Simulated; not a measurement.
Space group Pm-3m (No. 221). a = 3.029 Å, b = 3.029 Å, c = 3.029 Å, α = 90.00°, β = 90.00°, γ = 90.00°
```
atom site symmetry x y z
  Mn    1b m-3m  0.5000  0.5000  0.5000
  Ir    1a m-3m  0.0000  0.0000  0.0000
```

Equation of state of this MnIr structure (not necessarily the ground state), with shape and atoms relaxed at each volume where symmetry leaves them free. It has no gap at any of these volumes. Theory: DFT r2SCAN, scalar-relativistic, plane waves, PAW.

Cutoff 500 eV; k points 16×16×12 on the computed 2-atom cell (Γ-centred); Gaussian smearing, width 0.10 eV; collinear spin.

```tsv
V (Å³/atom)	E − E(largest V) (meV/atom)	P (GPa)
13.063	8.56	17.12
13.480	-23.34	7.78
13.897	-33.01	-0.01
14.314	-24.18	-6.49
14.731	0.00	-11.85
```

Fit a third-order Birch–Murnaghan equation to E(V).

V0 = 13.89 Å³/atom, B0 = 236 GPa, B0' = 5.2.

The state reached may not be the lowest one. Spin-orbit coupling is left out, which matters for the bands of heavy elements. Only parallel moments were tried here.

Cost: 4 of the runs behind this (r2SCAN fixed-volume relaxation; inputs of 2 atoms) took 3.3 to 3.8 min of wall time each, on one thread of AMD EPYC (Zen 3). The hosts were shared, and the program was a development build.
